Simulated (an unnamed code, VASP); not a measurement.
This is a calculation of WC (Qusongite) for the unnamed code.

Contents of input.yaml:

```yaml
crystal:
  lattice:
    - [2.9065, 0.0, 0.0]
    - [-1.45325, 2.5171028361, 0.0]
    - [0.0, 0.0, 2.8366]
  atoms:
    - { symbol: W, position: [0.0, 0.0, 0.0] }
    - { symbol: C, position: [0.6666666667, 0.3333333333, 0.5] }
hamiltonian:
  xc: pbe
  pseudopotentials: { kind: paw }
kpoints:
  mp_grid: { grid: [10, 10, 9] }
scf:
  occupations: { method: fermi_dirac, width: 0.05 }
output:
  forces: true
  stress: true
relax:
  f_tol: 0.01
  max_steps: 40
  cell: { stress_tol: 0.05 }
```

Potentials or basis: unnamed-code PAW.

Launch:

```console
$ dft run input.yaml --threads 2 --pin off --max-ram 5632MiB --backend cpu --events-out ev --progress --plain --runs-dir out
```

Task: Translate it to VASP 6.6.1. Potentials there: VASP PAW PBE potentials, release 54 (W, C).

Result: As run (the cutoff follows the program's own potentials):

The input INCAR:

```
SYSTEM = WC
ALGO = Normal
EDIFF = 1E-6
EDIFFG = -0.01
ENCUT = 580
GGA = PE
IBRION = 2
ISIF = 3
ISMEAR = -1
LASPH = .True.
LCHARG = .False.
LREAL = .False.
LWAVE = .False.
NELM = 100
NSW = 60
PREC = Accurate
SIGMA = 0.05
```

Contents of KPOINTS:

```
k-points
0
Gamma
  10 10 9
  0 0 0
```

Contents of POSCAR:

```
WC
1.0
    2.9065000000      0.0000000000      0.0000000000
   -1.4532500000      2.5171028361      0.0000000000
    0.0000000000      0.0000000000      2.8366000000
W C
1 1
Direct
    0.0000000000      0.0000000000      0.0000000000
    0.6666666667      0.3333333333      0.5000000000
```

Potentials or basis: VASP PAW PBE potentials, release 54 (W, C).

The run is started by

```sh
$ cat potpaw_PBE.54/W/POTCAR potpaw_PBE.54/C/POTCAR > POTCAR
$ mpirun -np 1 vasp_std > vasp.out
```

Both were run:

|  | VASP | unnamed code | unnamed code less VASP |
| --- | --- | --- | --- |
| relaxed volume (Å³/atom) | 10.49 | 10.52 | +0.032 |
| relaxed cell length with the largest relative difference (Å) | 2.919 | 2.923 | +0.0034 |
| energy change over the relaxation (meV/atom) | -2 | -3 | -0.9 |

The two sets of potentials don't hold the same shells in valence.

Caveats: the plane-wave basis is chosen anew once the cell has moved, so the energies of steps on either side of that aren't comparable (unnamed code); the pressure holds a Pulay correction of +0.3 GPa for the finite cutoff (unnamed code). Spin-orbit coupling is left out, which matters for the levels of W. Zero-point motion and thermal expansion aren't in these numbers. PBE usually gives volumes a little too large and moduli too small.

Time and hardware:

|  | unnamed code | VASP |
| --- | --- | --- |
| wall time | 6.6 s | not given |
| run on | 2 threads | 1 core |
| processor | Intel Xeon at 2.7 GHz | Intel Xeon 6975P-C (Granite Rapids) |
| launch command | `dft run input.yaml --threads 2 --pin off --max-ram 5632MiB --backend cpu --events-out ev --progress --plain --runs-dir out` | `mpirun -np 1 vasp_std > vasp.out` |

Each run was timed once on a shared host, so it is rough. The unnamed code's time covers its whole relaxation, of 5 steps. The unnamed code was a development build. These times show the scale of the cost.
